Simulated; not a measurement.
MnAu4:

```
CELL_PARAMETERS angstrom
-3.26528 3.26528 2.00106
3.26528 -3.26528 2.00106
3.26528 3.26528 -2.00106
ATOMIC_POSITIONS crystal
Au 0.60154 0.20461 0.80616
Au 0.79539 0.60154 0.39693
Au 0.20461 0.39846 0.60307
Au 0.39846 0.79539 0.19384
Mn 0.00000 0.00000 0.00000
```

The cell is a database's computed one.

```yaml
Program: an electronic-structure code
Task: relaxation of cell and atoms
Functional: PBE
Dispersion: D4
Potentials_or_basis: built-in PAW
Cutoff: "420 eV (not typed: the program's choice for these potentials)"
k_mesh: 8 × 8 × 8
Occupations: fermi-dirac, width 0.05 eV
Spin: collinear spin, ferromagnetic start
Starting_moments: "[0.0, 0.0, 0.0, 0.0, 4.0] μB"
```

At the start: volume 17.07 Å³/atom.

Where does the relaxation end?

It ends after 4 steps and the volume is 16.71 Å³/atom (-2.1 %); space group I4/m (No. 87, to 0.05 Å); moment 4.11 μB per cell.

The path:
| step | energy change (eV) | largest force (eV/Å) | volume (Å³) |
| --- | --- | --- | --- |
| 1 | 0.0000 | 0.0356 | 85.34 |
| 2 | -0.0175 | 0.0109 | 83.70 |
| 3 | -0.0177 | 0.0028 | 83.55 |
| 4 | -0.0170 | 0.0028 | 83.55 |

Final structure:
```xyz
5
Lattice="-3.2431 3.2431 1.9859 3.2431 -3.2431 1.9859 3.2431 3.2431 -1.9859" Properties=species:S:1:pos:R:3 pbc="T T T"
Au    1.3299    3.9011    0.0000
Au    0.6579    1.9133    1.9859
Au    2.5852    1.3299    0.0000
Au    1.9133   -0.6579    1.9859
Mn    0.0000    0.0000    0.0000
```

Caveat: the plane-wave basis is chosen anew once the cell has moved, so the energies of steps on either side of that aren't comparable; pairwise dispersion overbinds metals, which lowers pressure and volume.

Time and hardware: the PBE+D4 cell relaxation behind this (5 atoms in its input) took 42 s (wall time) on 2 threads of AMD EPYC 9R45 (Zen 5), with a peak memory of 0.86 GiB. Launch command: `dft run input.yaml --threads 2 --pin off --max-ram 5632MiB --backend cpu --events-out ev --progress --plain --runs-dir out`. The host was shared, so the time is rough. The program was a development build.
